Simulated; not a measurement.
Space group P4_2/mnm (No. 136). a = 4.914 Å, b = 4.914 Å, c = 3.516 Å, α = 90.00°, β = 90.00°, γ = 90.00°
| atom | site | symmetry | x | y | z |
| --- | --- | --- | --- | --- | --- |
| Pd | 2a | m.mm | 0.0000 | 0.0000 | 0.0000 |
| F | 4f | m.2m | 0.3021 | 0.3021 | 0.0000 |

Equation of state of this PdF2 structure (not necessarily the ground state), with shape and atoms relaxed at each volume where symmetry leaves them free. It has no gap at any of these volumes. These are results of DFT PBE, scalar-relativistic, plane waves, PAW, not measurements.

Cutoff 420 eV; k points 8×8×10 on the computed 6-atom cell (Γ-centred); Gaussian smearing, width 0.10 eV; no spin polarisation.

```
V (Å³/atom) E − E(largest V) (meV/atom) P (GPa)
     12.454                        64.74    14.35
     12.878                        32.88     9.90
     13.303                        11.89     6.13
     13.727                         0.22     2.86
     14.152                        -3.41     0.00
     14.577                         0.00    -2.49
```

Problem. Fit a third-order Birch–Murnaghan equation to E(V).

Solution. V0 = 14.15 Å³/atom, B0 = 88 GPa, B0' = 3.8.

Spin polarisation was left out, and a magnetic state may lie lower.

Wall times with 6 atoms in the input, where recorded: PBE cell relaxation, 50 s on 4 threads of Arm Neoverse V1; PBE fixed-volume relaxation (5 runs), 84 s to 2 min each on one thread of Arm Neoverse V2. This isn't a like-for-like benchmark. The hosts were shared, so the times are rough. The program was a development build.
